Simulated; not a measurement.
# Ta2CN (P4/mmm) in the unnamed code: notebook

One crystal, Ta2CN, is run at these levels: HSE06, PBE0; tasks: relaxation of cell and atoms, single point.

Program: the unnamed code. These are calculated values, not measurements. Logs are shortened: lines on timing, memory, paths and dates and some standing lists are left out, and cuts for length are marked.

## 1. Starting point

It takes space group P4/mmm (No. 123, tetragonal). Conventional cell: a = 3.147 Å, b = 3.147 Å, c = 4.458 Å, α = 90.00°, β = 90.00°, γ = 90.00°. Ta (site symmetry 4/mmm) is surrounded by 4 C at 2.23 Å and 2 N at 2.23 Å. Ta (site symmetry 4/mmm) has 4 N at 2.23 Å and 2 C at 2.23 Å as nearest neighbours. N (site symmetry 4/mmm) has 6 Ta at 2.23 Å as nearest neighbours. C (site symmetry 4/mmm) has 6 Ta at 2.23 Å as nearest neighbours.

The cell comes from a database or a generator and needn't be the stable form of this composition.

## 2. Relaxation of cell and atoms, HSE06

The input, input:

```
crystal:
  lattice:
    - [3.146767, 0.0, 0.0]
    - [0.0, 3.146767, 0.0]
    - [0.0, 0.0, 4.4577]
  atoms:
    - { symbol: Ta, position: [0.5, 0.5, 0.5] }
    - { symbol: Ta, position: [0.0, 0.0, 0.0] }
    - { symbol: "N", position: [0.5, 0.5, 0.0] }
    - { symbol: C, position: [0.0, 0.0, 0.5] }
hamiltonian:
  xc: hse06
  pseudopotentials: { kind: paw }
kpoints:
  mp_grid: { grid: [6, 6, 4] }
scf:
  occupations: { method: fermi_dirac, width: 0.05 }
output:
  forces: true
  stress: true
  eigenvalues: true
relax:
  f_tol: 0.01
  max_steps: 40
  cell: { stress_tol: 0.05 }
```

Potentials or basis: unnamed-code PAW.

Standard output:

```text
GPUs: using 1 of 1 available (devices: 1).
Engine: dft, x86_64-unknown-linux-gnu
Pseudopotentials: kind: paw
Pseudopotential: Ta, paw, valence charge 13, recommended cutoff 420 eV (normal), Ta.paw
Pseudopotential: N, paw, valence charge 5, recommended cutoff 420 eV (normal), N.paw
Pseudopotential: C, paw, valence charge 4, recommended cutoff 420 eV (normal), C.paw
Functional definition: HSE06
  parameter a = 0.25
  parameter omega = 0.11/bohr
  exchange = pbe_x - a*pbe_x_sr(omega) + a*exact_x_sr(omega)
  correlation = pbe_c
device memory: the entry about to start is reckoned to put 0.6 GiB on a device that reports 30.2 GiB free (of which the cap on the GPU budget leaves the run 18.0 GiB)
GPU FFT provider: cuFFT
GPU libraries: cuBLAS 13.8.2, cuFFT 12.4.0, cuSOLVER 12.3.4
Crystal: 4 atoms, lattice volume = 44.141 Å³
Basis set: ecut = 420 eV, 855 PW (Γ), exchange–correlation on 48×48×60 points (8 copies of the dense FFT grid, shifted against one another)
Bands: 22, of which v1, the nominal top of the filled ones, is band 18 counted from 1 (17 counted from 0)
Symmetry: 16 space group operations
Space group: P4/mmm (ITA 123), of the structure as read, at distance tolerance 3.5e-5 Å
k-points: 30 of 144
Non-local potential: Ta, projectors of the file, l = 0: 3, l = 1: 2, l = 2: 2, l = 3: 1
Non-local potential: N, projectors of the file, l = 0: 2, l = 1: 2, l = 2: 1
Non-local potential: C, projectors of the file, l = 0: 2, l = 1: 2, l = 2: 1
PAW form: soft (Blöchl's): semilocal exchange-correlation on the pseudo side does not see the compensation charge
PAW frozen core: Ta, regenerated for the run's functional, and the local potential with it (the file was generated under x = pbe(κ = 0.804, μ = 0.2195149727645171), c = pbe(β = 0.06672455060314922))
PAW frozen core: N, regenerated for the run's functional, and the local potential with it (the file was generated under x = pbe(κ = 0.804, μ = 0.2195149727645171), c = pbe(β = 0.06672455060314922))
PAW frozen core: C, regenerated for the run's functional, and the local potential with it (the file was generated under x = pbe(κ = 0.804, μ = 0.2195149727645171), c = pbe(β = 0.06672455060314922))
PAW one-centre angular grid: Ta, 590 points (default); XC on 64 Gauss nodes
PAW one-centre angular grid: N, 110 points (default); XC on 64 Gauss nodes
PAW one-centre angular grid: C, 110 points (default); XC on 64 Gauss nodes
Initial density: superposition of atomic densities (neutral atoms: chi_scale 0, normalization atom), corrected by the library's trained network
Initial wavefunctions: pseudopotential atomic-orbital guess
GPU buffer pool allocated for 17280 grid points (all kernels)
GPU transforms: local potential and band sums: pruned to the plane-wave sphere, on 24×24×30
Functional: x = pbe(κ = 0.804, μ = 0.2195149727645171), c = pbe(β = 0.06672455060314922), warm-up for x = pbe(κ = 0.804, μ = 0.2195149727645171) + 0.25 (exact − pbe) at short range (hse, ω = 0.20786987370883472 Å⁻¹), c = pbe(β = 0.06672455060314922); HSE06 as pw.x's `hse` composes it (authors' and Libxc's form: `xc: wpbeh`)
SCF iter   1: F=—  HF=-20502.393132 eV  |F-HF|=—  |Δ(HF+E_count)|=         —  Δρ=6.86e-3  dr2=2.97e-2  ethr=1.77e-3  ⟨swp⟩=4.5  Hψ=2576  notcnv=0
[... 338 lines left out ...]
basis re-selected at this cell: Δ(F+E_penalty+E_count) = +4.135e-5 eV, ΔP = -0.001 GPa vs the last step (what re-selecting the basis moved, of the pressure what is left beyond the Pulay correction that the steps carried, after the strain that the cell walked since its last selection, with what the two solves' SCF thresholds leave and, on support functions, any second-order correction that the steps lacked; it is no measure of the basis error at this ecutwfc). This SCF's stress stands 9.70e-4 GPa from its target on what of the cell is left free (relax.cell.stress_tol is 5.00e-2 GPa) and its largest allowed force component is 9.11e-25 eV/Å (relax.f_tol is 1.00e-2 eV/Å): within both
hybrid SCF converged: 2 outer / 5 inner (+0 warm-up), last move |dexx| = 3.47e-12 eV, tail = 2.03e-11 eV
Stability not checked: this state was not tested for a lower state beside it, because the functional holds exact exchange (a hybrid, or Hartree-Fock), whose exchange loop this test does not read (fock_operator; see scf.lower_state_search)
Free energy (F): -20503.586786 eV
Frozen-core exchange: fock
Harris-Foulkes:  -20503.586786 eV  (|F-HF|=3.64e-12)
Internal energy: -20503.579675 eV  (E = F + TS)
E sigma→0 (E₀):  -20503.583230 eV
Entropy (-TS):   -0.007111 eV (-1.778 meV/atom)
Fermi energy:    21.287276 eV
--- Per-component energies (eV) ---
  E_band       = -167.751291
  E_kinetic    = 955.587984
  E_local      = -1117.299037  (includes V_loc(G=0)·N_el)
  E_nonlocal   = 103.816798
  E_hartree    = 377.829161
  E_xc         = -438.755271
  E_vxc        = -436.709195  (∫ρ·V_xc dr)
  E_exx        = -94.928148  (= α·E_x^exact, valence–valence)
  E_paw        = -17034.772825  (= ΣΔE_a)
  E_vpaw       = -238.950231  (= ΣTr[D̂ρ^β])
  E_aug_tail   = 0.000366  (compensation charges beyond the density's cutoff)
  E_ewald      = -3248.313366
  E_core_change = -6.745336  (= ΣΔE_core)
  E_smearing   = -0.007111  (= −TS)
  E_closure    = -0.000000  (closes the sum)
  Σ components = -20503.586786   (vs F -20503.586786, Δ=0.00e0)
--- Forces (eV/Å), atoms counted from 1 ---
  atom   1  Ta     0.00000000     0.00000000     0.00000000
  atom   2  Ta     0.00000000     0.00000000    -0.00000000
  atom   3  N     -0.00000000     0.00000000     0.00000000
  atom   4  C      0.00000000    -0.00000000     0.00000000
  max |Σ_I F_I| component: 5.95e-25 eV/Å
--- Stress (GPa, compression-positive) ---
       -0.000970       0.000000       0.000000
        0.000000      -0.000970       0.000000
        0.000000       0.000000      -0.000776
  P = ⅓ Tr σ = -0.0009 GPa (-0.009 kbar)
--- Band table (eV; the first three rows and the last of 30) ---
  k-point 0: bands = ["-51.9789", "-51.7941", "-17.5785", "-17.1112", "-17.1112", "-16.7479", "-16.7023", "-16.7023", "0.6715", "5.1507", "14.1451", "15.3664", "16.0922", "16.0922", "18.6104", "19.1393", "19.1393", "19.1787", "19.4649", "19.4649", "21.7639", "21.8348"]
  k-point 1: bands = ["-51.9737", "-51.7996", "-17.4709", "-17.0762", "-17.0762", "-16.8853", "-16.7399", "-16.7399", "1.0681", "5.4906", "13.0524", "15.6410", "15.7696", "15.7696", "15.7717", "18.1446", "18.1446", "18.3904", "21.4332", "21.4332", "22.0470", "23.6395"]
  k-point 2: bands = ["-51.9682", "-51.8055", "-17.2003", "-17.1859", "-17.0310", "-17.0310", "-16.7879", "-16.7879", "1.5224", "5.8554", "12.3012", "13.5733", "15.5067", "15.5067", "16.7784", "17.0450", "17.7694", "17.7694", "22.7760", "22.8035", "23.5160", "23.5160"]
  k-point 29: bands = ["-51.9250", "-51.7632", "-17.4400", "-17.4400", "-17.2013", "-17.2013", "-17.0970", "-17.0854", "2.1896", "7.2345", "12.7803", "13.4734", "13.4734", "14.5264", "14.8222", "14.8222", "21.3954", "21.3954", "22.7769", "22.7769", "25.4758", "25.8130"]
--- Relaxed structure (6 steps of the walk, 6 accepted, 2 SCFs on fresh bases) ---
  F+E_penalty+E_count = -20503.58678573 eV   max|allowed force component| = 9.112e-25 eV/Å   (the final SCF, on the basis selected at the relaxed cell)
  cell:  # Å, volume = 43.0028 Å³
    - [3.1258108423860738, -1.7282430119351457e-34, 0.0]
    - [-1.7282430119351457e-34, 3.1258108423860738, 0.0]
    - [0.0, 0.0, 4.40119834220159]
  atoms:
    - { symbol: Ta, position: [0.49999999999999994, 0.49999999999999994, 0.5] }
    - { symbol: Ta, position: [3.1752277756787975e-38, -2.4654709787623605e-36, 0.0] }
    - { symbol: N, position: [0.49999999999999994, 0.49999999999999994, 0.0] }
    - { symbol: C, position: [-1.1047924878317699e-35, 1.5390515806819584e-36, 0.5] }
```

Wall time 4.3 min (1 × NVIDIA H100 80GB HBM3 with 2 threads of AMD EPYC 7R13 (Zen 3), shared host); peak memory 2.5 GiB.

Results:

```yaml
Free_energy: -20503.5868 eV
Relaxed_volume: 10.75 Å³/atom
Relaxed_cell: a = 3.126 Å, b = 3.126 Å, c = 4.401 Å, α = 90.00°, β = 90.00°, γ = 90.00°
Space_group_after_relaxing_to_0.05_Å: P4/mmm (No. 123)
Energy_gained_by_relaxing: 8.7 meV/atom
Ionic_steps: 8
Pressure_after_relaxing: 0.0 GPa
Band_gap_on_the_k_mesh: none (metal or under the smearing width)
```

Step by step:
```tsv
step	energy change (eV)	largest force (eV/Å)	volume (Å³)
1	0.0000	0.0000	44.14
2	-0.0245	0.0000	42.30
3	-0.0366	0.0000	43.04
4	-0.0367	0.0000	43.01
5	-0.0367	0.0000	43.01
6	-0.0347	0.0000	43.01
7	-0.0347	0.0000	43.00
8	-0.0347	0.0000	43.00
```

Final structure:
```
Ta N C
1.0
     3.12581    0.00000    0.00000
     0.00000    3.12581    0.00000
     0.00000    0.00000    4.40120
Ta N C
2 1 1
Cartesian
  1.5629 1.5629 2.2006
  0.0000 0.0000 0.0000
  1.5629 1.5629 0.0000
  0.0000 0.0000 2.2006
```

Levels at points of the mesh, in eV from the Fermi level:
| k point | band 14 | band 15 | band 16 | band 17 | band 18 | band 19 | band 20 | band 21 | band 22 |
| --- | --- | --- | --- | --- | --- | --- | --- | --- | --- |
| (0.00, 0.00, 0.00) | -5.20 | -2.68 | -2.15 | -2.15 | -2.11 | -1.82 | -1.82 | 0.48 | 0.55 |
| (0.00, 0.00, -0.50) | -5.78 | -4.51 | -4.24 | -3.52 | -3.52 | 1.49 | 1.52 | 2.23 | 2.23 |
| (0.00, -0.50, 0.00) | -7.57 | -6.38 | -6.23 | 0.72 | 0.85 | 0.87 | 2.26 | 2.97 | 3.04 |
| (0.00, -0.50, -0.50) | -7.94 | -7.47 | -6.97 | 2.36 | 2.56 | 2.62 | 2.78 | 3.26 | 3.68 |
| (-0.50, -0.50, 0.00) | -5.90 | -5.53 | -3.80 | -3.80 | -2.73 | 2.71 | 2.77 | 4.17 | 4.41 |
| (-0.50, -0.50, -0.50) | -6.76 | -6.47 | -6.47 | 0.11 | 0.11 | 1.49 | 1.49 | 4.19 | 4.53 |

Caveat: the plane-wave basis is chosen anew once the cell has moved, so the energies of steps on either side of that aren't comparable; the pressure holds a Pulay correction of +0.3 GPa for the finite cutoff; the PAW data sets come from PBE, with cores solved anew for the run's functional, which leaves a small shift of forces and pressure.

## 3. Single point, PBE0

input: that of step 2 with these lines changed.

```diff
@@ -11,3 +11,3 @@
 hamiltonian:
-  xc: hse06
+  xc: pbe0
   pseudopotentials: { kind: paw }
@@ -21,5 +21 @@
   eigenvalues: true
-relax:
-  f_tol: 0.01
-  max_steps: 40
-  cell: { stress_tol: 0.05 }
```

Potentials or basis: unnamed-code PAW.

Standard output:

```text
Warning: output.stress: scf.convergence.dr2_threshold = 1e-7 eV (the SCF's general default) is looser than the 4e-10 eV advised for a printed stress (1e-10 eV for each atom of the cell: 4). What an SCF threshold leaves in a stress goes as its square root, and in the free energy as the threshold itself, and one threshold admits the most on a small cell: of the crystals measured, under no hybrid functional and no lock of the moments, on runs that ended without the residual-converged pass, on stresses that held no estimate of that error, the worst erred by over 100 MPa in a component at 1e-7 eV an atom and by under 5 at 1e-10. Set scf.convergence.dr2_threshold to 4e-10 eV or tighter. The threshold is an SCF's pass mark: one that does not reach it within its budget of iterations ends unconverged, or closes short of it on a stop that the run arms, and scf.convergence.dr2_threshold's page says what that costs each kind of run
Warning: output.stress: scf.exx.energy_threshold = 1e-6 eV is looser than the 4e-8 eV advised for a stress under a hybrid functional (1e-8 eV for each atom of the cell: 4). Every SCF of the exchange loop can meet its threshold on dr2 while the loop round them stops early: no threshold on dr2 bounds what that leaves in the stress. Set scf.exx.energy_threshold to 4e-8 eV or tighter. The threshold is the loop's pass mark: a loop that does not reach it within its budget of cycles ends unconverged, and scf.exx.energy_threshold's page has the law
GPUs: using 1 of 1 available (devices: 1).
[... 5 set-up lines as earlier in the session ...]
Functional definition: PBE0
[... 1 set-up line as earlier in the session ...]
  parameter kappa = 0.804
  parameter beta = 0.06672455060314922
  exchange = (1 - a)*pbe_x(kappa = kappa, mu = beta*pi^2/3) + a*exact_x
  correlation = pbe_c(beta = beta)
device memory: the entry about to start is reckoned to put 0.6 GiB on a device that reports 47.3 GiB free (of which the cap on the GPU budget leaves the run 18.0 GiB)
GPU FFT provider: cuFFT
GPU libraries: cuBLAS 13.8.2, cuFFT 12.4.0, cuSOLVER 12.3.4
Crystal: 4 atoms, lattice volume = 44.141 Å³
Basis set: ecut = 420 eV, 855 PW (Γ), exchange–correlation on 48×48×60 points (8 copies of the dense FFT grid, shifted against one another)
Bands: 22, of which v1, the nominal top of the filled ones, is band 18 counted from 1 (17 counted from 0)
[... 2 set-up lines as earlier in the session ...]
k-points: 30 of 144
[... 2 set-up lines as earlier in the session ...]
[... 96 lines left out ...]
  Residual-converged pass: ⟨swp⟩=2.2  Hψ=1016  notcnv=0  max |occ|·‖R‖ = 2.4e-6 eV (tolerance 2.4e-6 eV)  dr2=1.97e-11  dr2_onsite=1.11e-12  max |Δocc| = 1.1e-13
hybrid outer 4: dexx = +5.008e-11 eV, tail = 4.08e-11 eV, Δε = 1.99e-5 eV (about 4.14e-6 eV left of the loop's levels), ΔF = 1.42e-29 eV/Å (tail inf)
hybrid SCF converged: 4 outer / 28 inner (+8 warm-up), last move |dexx| = 5.01e-11 eV, tail = 4.08e-11 eV
Stability not checked: this state was not tested for a lower state beside it, because the functional holds exact exchange (a hybrid, or Hartree-Fock), whose exchange loop this test does not read (fock_operator; see scf.lower_state_search)
Free energy (F): -20498.767595 eV
Frozen-core exchange: fock
Harris-Foulkes:  -20498.767595 eV  (|F-HF|=1.82e-11)
Internal energy: -20498.763487 eV  (E = F + TS)
E sigma→0 (E₀):  -20498.765541 eV
Entropy (-TS):   -0.004107 eV (-1.027 meV/atom)
Fermi energy:    20.730093 eV
--- Per-component energies (eV) ---
  E_band       = -200.294653
  E_kinetic    = 951.181230
  E_local      = -1149.981491  (includes V_loc(G=0)·N_el)
  E_nonlocal   = 102.788085
  E_hartree    = 385.807280
  E_xc         = -422.342856
  E_vxc        = -422.529075  (∫ρ·V_xc dr)
  E_exx        = -108.873176  (= α·E_x^exact, valence–valence)
  E_paw        = -17030.411850  (= ΣΔE_a)
  E_vpaw       = -235.621986  (= ΣTr[D̂ρ^β])
  E_aug_tail   = 0.000364  (compensation charges beyond the density's cutoff)
  E_ewald      = -3220.157377
  E_core_change = -6.773696  (= ΣΔE_core)
  E_smearing   = -0.004107  (= −TS)
  E_closure    = 0.000000  (closes the sum)
  Σ components = -20498.767595   (vs F -20498.767595, Δ=3.64e-12)
--- Forces (eV/Å), atoms counted from 1 ---
  atom   1  Ta     0.00000000     0.00000000     0.00000000
  atom   2  Ta    -0.00000000     0.00000000     0.00000000
  atom   3  N      0.00000000     0.00000000     0.00000000
  atom   4  C      0.00000000     0.00000000     0.00000000
  max |Σ_I F_I| component: 1.81e-29 eV/Å
--- Stress (GPa, compression-positive) ---
       -7.201359       0.000000       0.000000
        0.000000      -7.201359       0.000000
        0.000000       0.000000     -12.251405
  P = ⅓ Tr σ = -8.8847 GPa (-88.847 kbar)
--- Band table (eV; the first three rows and the last of 30) ---
  k-point 0: bands = ["-53.0142", "-52.8699", "-18.5656", "-18.1212", "-18.1212", "-17.8072", "-17.7639", "-17.7639", "-0.0994", "4.3266", "13.1811", "14.5389", "15.2395", "15.2395", "17.6971", "18.2272", "18.3291", "18.3291", "18.6268", "18.6268", "21.5225", "21.5339"]
  k-point 1: bands = ["-53.0090", "-52.8753", "-18.4656", "-18.0887", "-18.0887", "-17.9297", "-17.7992", "-17.7992", "0.2641", "4.6288", "12.1758", "14.7706", "14.9281", "14.9357", "14.9357", "17.2898", "17.2898", "17.4641", "21.0274", "21.0274", "21.8052", "23.3513"]
  k-point 2: bands = ["-53.0034", "-52.8813", "-18.2297", "-18.1903", "-18.0450", "-18.0450", "-17.8452", "-17.8452", "0.6780", "4.9456", "11.5187", "12.7283", "14.6907", "14.6907", "15.9046", "16.1502", "16.9299", "16.9299", "22.4874", "22.5892", "23.1864", "23.1864"]
  k-point 29: bands = ["-52.9642", "-52.8426", "-18.4257", "-18.4257", "-18.2301", "-18.2301", "-18.1343", "-18.0975", "1.3507", "6.3365", "12.0074", "12.6341", "12.6341", "13.7060", "13.9507", "13.9507", "21.0387", "21.0387", "22.4040", "22.4040", "25.1880", "25.4920"]
```

Run time: 29 s. Hardware: 1 × NVIDIA H100 80GB HBM3 with 2 threads of AMD EPYC 7R13 (Zen 3), shared host; peak memory 2.1 GiB.

Results:

| Item | Value |
| --- | --- |
| Free energy | -20498.7676 eV |
| Pressure | -8.9 GPa |
| Band gap on the k mesh | none (metal or under the smearing width) |

Caveat: the pressure holds a Pulay correction of +0.3 GPa for the finite cutoff; the PAW data sets come from PBE, with cores solved anew for the run's functional, which leaves a small shift of forces and pressure; the thresholds are loose for stress. Spin-orbit coupling is left out, which matters for the levels of Ta.

[end of part 1 of 2]
